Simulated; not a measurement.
Crystal: ZrS.

```
Zr S
1.0
     0.00000    2.62500    2.62500
     2.62500    0.00000    2.62500
     2.62500    2.62500    0.00000
Zr S
1 1
Cartesian
  0.0000 0.0000 0.0000
  2.6250 2.6250 2.6250
```

Base run:

| Item | Value |
| --- | --- |
| Program | unnamed code |
| Functional | LDA |
| Potentials or basis | built-in PAW |
| Cutoff | 420 eV (not typed: the program's choice for these potentials) |
| k mesh | 9 × 9 × 9 |
| Occupations | fermi-dirac, width 0.05 eV |
| Spin | no spin polarisation |

Its results: band gap on the k mesh none (metal or under the smearing width); pressure -9.1 GPa.

The run is repeated on the same cell with these changes: functional from LDA to PBE. What comes out?

Band gap on the k mesh none (metal or under the smearing width); pressure -1.7 GPa.

PBE binds less tightly than LDA, so the same cell stands under more pressure.

Caveats: the PAW data sets come from PBE, with cores solved anew for the run's functional, which leaves a small shift of forces and pressure (some runs).

Wall times with 2 atoms in the input: PBE band structure, 0.91 s; LDA band structure, 1.3 s. They ran on 2 threads of Intel Xeon 6975P-C (Granite Rapids). Each time covers all that its run computed. The hosts were shared, and the program was a development build.
